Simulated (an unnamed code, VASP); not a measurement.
## Two plane-wave programs on GaN

```
CELL_PARAMETERS angstrom
3.18000 0.00000 0.00000
-1.59000 2.75396 0.00000
0.00000 0.00000 5.16600
ATOMIC_POSITIONS crystal
Ga 0.66667 0.33333 0.50000
Ga 0.33333 0.66667 0.00000
N 0.66667 0.33333 0.87500
N 0.33333 0.66667 0.37500
```

Alike in both runs: task single point; functional revPBE; dispersion D4; k mesh 10 × 10 × 5; occupations fermi-dirac, width 0.05 eV; no spin polarisation.

```csv
,VASP,unnamed code
version,VASP 6.6.1,unnamed code
potentials or method,"VASP PAW PBE potentials, release 64 (Ga_d, N)",unnamed-code PAW
plane-wave cutoff (eV),520,420
valence electrons in the cell,36,36
```

```tsv
	VASP	unnamed code	unnamed code less VASP
gap on the k mesh at the Fermi level (eV)	2.02	1.99	-0.022
least direct gap on the mesh (eV)	2.02	1.99	-0.022
pressure (GPa)	-1.5	-1.3	+0.18
largest component of the traceless stress (GPa)	1.57	1.56	-0.009
rms of the force components (eV/Å)	0.072	0.075	+0.0025
dispersion energy (meV/atom)	-731.1	-731.2	-0.12
```

Atom by atom the forces differ by 0.002 eV/Å (rms over components).

Caveats: the PAW data sets were made with another functional, which shifts forces and pressure a little (VASP); odd divisions of the mesh miss points on the zone boundary, where band edges often lie, so the gap on the mesh can be too wide (unnamed code); the pressure holds a Pulay correction of +0.5 GPa for the finite cutoff (unnamed code); the PAW data sets come from PBE, with cores solved anew for the run's functional, which leaves a small shift of forces and pressure (unnamed code).

Cost of the runs:

|  | VASP | unnamed code |
| --- | --- | --- |
| wall time | not given | 1.1 s |
| run on | 1 core | 2 threads |
| processor | Intel Xeon 6975P-C (Granite Rapids) | Intel Xeon 6975P-C (Granite Rapids) |
| launch command | `mpirun -np 1 vasp_std > vasp.out` | `dft run input.yaml --threads 2 --pin off --max-ram 5120MiB --backend cpu --events-out ev --progress --plain --runs-dir out` |

Each run was timed once on a shared host, so it is rough. A run may also have computed things that aren't shown. The unnamed code was a development build. These times show the scale of the cost.
